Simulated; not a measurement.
## RaF2 under changes of volume

One of the cells (21.950 Å³/atom); the others are scaled copies at fixed shape and fractional positions:

```
Ra F
1.0
     0.00000    3.20509    3.20509
     3.20509    0.00000    3.20509
     3.20509    3.20509    0.00000
Ra F
1 2
Cartesian
  0.0000 0.0000 0.0000
  4.8076 4.8076 4.8076
  1.6025 1.6025 1.6025
```

* Program: an electronic-structure code
* Functional: PBE
* Potentials or basis: built-in PAW earlier set
* Cutoff: 540 eV (not typed: the program's choice for these potentials)
* k mesh: 7 × 7 × 7
* Occupations: fermi-dirac, width 0.05 eV
* Spin: no spin polarisation

```csv
volume (Å³/atom),energy over the lowest point (meV/atom),pressure (GPa),gap on the mesh (eV)
20.659,21.07,4.5,6.23
21.089,?,?,?
21.519,4.28,1.9,6.09
21.950,0.75,0.8,6.02
22.380,0.00,-0.2,5.94
22.810,1.74,-1.1,5.87
```

Question: What does the run at 21.089 Å³/atom give?

Answer: Energy over the lowest point 10.93 meV/atom; pressure 3.1 GPa; gap on the mesh 6.16 eV.

Worked out: A Birch-Murnaghan fit of order 3 (a polynomial in V^(-2/3)) to the other rows has its minimum at 22.29 Å³/atom with B0 = V·E''(V) = 49 GPa and B' = 4.9. It gives 10.93 meV/atom at 21.089 Å³/atom, against the run's 10.93, and -dE/dV = 3.1 GPa, against 3.1. A straight line through the other rows of the gap, of slope -3.64 eV per unit of ln V, gives 6.16 eV, against the run's 6.16.

Energies are extrapolated to zero smearing.

Caveats: odd divisions of the mesh miss points on the zone boundary, where band edges often lie, so the gap on the mesh can be too wide; spin-orbit coupling is left out, which moves the levels of the heavy elements.

A mesh can miss the band edges.

Cost: 6 timed runs behind this (PBE single point; inputs of 3 atoms) took 1.6 to 2.1 s of wall time each (median 1.7 s), on 2 threads of Arm Neoverse V2. Launch command: `dft run input.yaml --threads 2 --pin off --max-ram 5120MiB --backend cpu --events-out ev --progress --plain --runs-dir out`. The hosts were shared with other jobs. The program was a development build.
